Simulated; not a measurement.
Debugging a calculation of InAgS$_{2}$

The input below was meant for crystalline InAgS$_{2}$, with PBE, plane waves and PAW.

```yaml
crystal:
  lattice:
    - [1.8799455725, 1.0853870823, 6.4547556852]
    - [-1.8799455725, 1.0853870823, 6.4547556852]
    - [0.0, -2.1707741647, 6.4547556852]
  atoms:
    - { symbol: In, position: [0.0, 0.0, 0.0] }
    - { symbol: Ag, position: [0.5, 0.5, 0.5] }
    - { symbol: S, position: [0.735, 0.735, 0.735] }
    - { symbol: S, position: [0.265, 0.265, 0.265] }
basis:
  ecutwfc: 420
kpoints:
  mp_grid: { grid: [9, 9, 9] }
hamiltonian:
  xc: pbe
scf:
  occupations: { method: gaussian, width: 0.02 }
  max_iter: 12
  convergence: { dr2_threshold: "1e-19 eV" }
output:
  forces: true
  stress: true
  eigenvalues: true
```

The program printed (HF is the Harris–Foulkes energy, dr2 the density residual in eV):

```text
basis.fft_grid_basis auto: the FFT boxes are laid along the combinations [[1, 0, -1], [0, 1, -1], [0, 0, 1]] of the cell's own vectors, 3.760, 3.760 and 6.810 Å long. The dense box has 27×27×48 points. Along the cell's own vectors, as sized, it would have 48×48×48, 3.16 times as many. Of the 12 symmetry operations that the crystal satisfies within crystal.symmetry.tolerance (time reversal apart …
Pseudopotential: In, paw, valence charge 13, recommended cutoff 420 eV (normal)
Pseudopotential: Ag, paw, valence charge 19, recommended cutoff 420 eV (normal)
Pseudopotential: S, paw, valence charge 6, recommended cutoff 420 eV (normal)
Crystal: 4 atoms, lattice volume = 79.024 Å³
Basis set: ecut = 420 eV, 1539 PW (Γ), FFT grids on a1−a3, a2−a3, a3, exchange–correlation on 54×54×96 points (8 copies of the dense FFT grid, shifted against one another)
Bands: 27, of which v1, the nominal top of the filled ones, is band 22 counted from 1 (21 counted from 0)
Symmetry: 12 space group operations
Space group: R-3m (ITA 166), of the structure as read, at distance tolerance 4.3e-5 Å
k-points: 85 of 729
Initial density: superposition of atomic densities, corrected by the library's trained network
SCF iter   1: HF=-14993.526141 eV  Δρ=1.40e-3  dr2=1.28e-3
SCF iter   2: HF=-14993.526049 eV  Δρ=7.53e-4  dr2=2.73e-4
SCF iter   3: HF=-14993.526142 eV  Δρ=2.66e-4  dr2=6.41e-5
automatic band count: iteration 3 solves 26 bands in place of 27: the levels show a gap, and the empty bands left out lie too high to hold charge; the band table lists the bands solved (type scf.n_extra_bands for more)
SCF iter   4: HF=-14993.526165 eV  Δρ=7.13e-5  dr2=6.24e-6
   ...
SCF iter  10: HF=-14993.526175 eV  Δρ=2.42e-8  dr2=3.54e-13
SCF iter  11: HF=-14993.526175 eV  Δρ=4.26e-9  dr2=1.37e-14
SCF iter  12: HF=-14993.526175 eV  Δρ=8.26e-10  dr2=4.65e-16
automatic band count: iteration 12 solves 27 bands in place of 26: the SCF can't look for a level among the bands left out, or has no iteration left to take one in, so it keeps every band
Error: did not converge after 12 iterations: dr2 = 4.65e-16 (threshold 1.00e-19), under the density mixer `msr1`, which `scf.mixing.algorithm: auto` chose by the deck's other keys (type `scf.mixing.algorithm: msr1` to keep it); raise `scf.max_iter`, which need not help a stalled SCF …
```

**Question.** What is wrong, and how is it cured?

**Answer.** The fault is an SCF threshold too tight for the iterations allowed. The residual can't fall so far within the iterations allowed. The cure is the default threshold.

Mended input, as a difference:

```diff
 scf:
-  max_iter: 12
-  convergence: { dr2_threshold: "1e-19 eV" }
```

Result of the mended run: a largest force of 1.901 eV/Å, a pressure of 7.17 GPa.

Of two timed runs behind this (inputs of 4 atoms; 1 unconverged or failed), the shorter lasted 4.5 s of wall time and the longer 5.5 s, on 2 threads (processor not recorded). The program was a development build.
